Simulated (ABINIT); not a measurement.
AlAs:

```
CELL_PARAMETERS angstrom
0.00000 2.83040 2.83040
2.83040 0.00000 2.83040
2.83040 2.83040 0.00000
ATOMIC_POSITIONS crystal
As 0.75000 0.75000 0.75000
Al 0.00000 0.00000 0.00000
```

Base run:

* Program: ABINIT 10.8.3 (patched build)
* Functional: HSE06
* Potentials or basis: SG15 NC PBE v1.2
* Cutoff: 816 eV
* k mesh: 6 × 6 × 6
* Occupations: fermi-dirac, width 0.05 eV
* Spin: no spin polarisation

Its results: band gap on the k mesh 2.16 eV, indirect (least direct gap 2.93 eV).

Question: The run is repeated on the same cell with these changes: share of exact exchange from 0.25 to 0.15. What comes out?

Answer: Band gap on the k mesh 1.88 eV, indirect (least direct gap 2.57 eV).

Caveats: exact exchange is summed on a coarse mesh, which widens gaps by tenths of an eV; Libxc's HSE differs a little from that of other programs.

A k mesh can miss the band edges.

Of two timed runs behind this (HSE06 single point; inputs of 2 atoms), the shorter took 7.1 min of wall time and the longer 8.8 min, on 4 MPI ranks of Arm Neoverse V1. Launch command: `mpirun --bind-to none -np 4 abinit run.abi > log 2>&1`. The hosts were shared, so the times are rough.
